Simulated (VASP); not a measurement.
Wanted: the native input for a VASP 6.6.1 run.

```
Task                   : single point
Functional             : PBE
Potentials or basis    : VASP PAW PBE potentials, release 64 (Hg_sv_GW, S_GW)
Cutoff                 : 450 eV
k mesh                 : 4 × 4 × 4
Occupations            : gaussian, width 0.02 eV
Spin                   : no spin polarisation
Further INCAR settings : ALGO = Normal; EDIFF = 1e-07
```

The structure of HgS lies in POSCAR:

```
HgS
1.0
    0.0000000000      2.7907650000      2.7907650000
    2.7907650000      0.0000000000      2.7907650000
    2.7907650000      2.7907650000      0.0000000000
Hg S
1 1
Direct
    0.0000000000      0.0000000000      0.0000000000
    0.5000000000      0.5000000000      0.5000000000
```

Measurements of this composition are mostly on another form, of space group No. 152.

One way to write it, as run:

INCAR

```
  ALGO = Normal
  EDIFF = 1E-7
  ENCUT = 450
  GGA = PE
  ISIF = 2
  ISMEAR = 0
  LASPH = True
  LCHARG = False
  LREAL = False
  LWAVE = False
  NELM = 100
  PREC = Accurate
  SIGMA = 0.02
```

KPOINTS

```
k-points
0
Gamma
  4 4 4
```

Potentials or basis: VASP PAW PBE potentials, release 64 (Hg_sv_GW, S_GW).

Launch:

```console
$ cat potpaw_PBE.64/Hg_sv_GW/POTCAR potpaw_PBE.64/S_GW/POTCAR > POTCAR
$ mpirun -np 1 vasp_std > vasp.out
```

It gave:

- Pressure: -1.5 GPa
- Band gap on the k mesh: none (metal or under the smearing width)

Caveat: the k mesh is coarse (spacing up to 0.49 Å⁻¹), so the values aren't converged.

It took 7 s on 1 thread of Intel(R) Xeon(R) 6975P-C (Granite Rapids), on a shared host, peak memory 0.16 GiB.
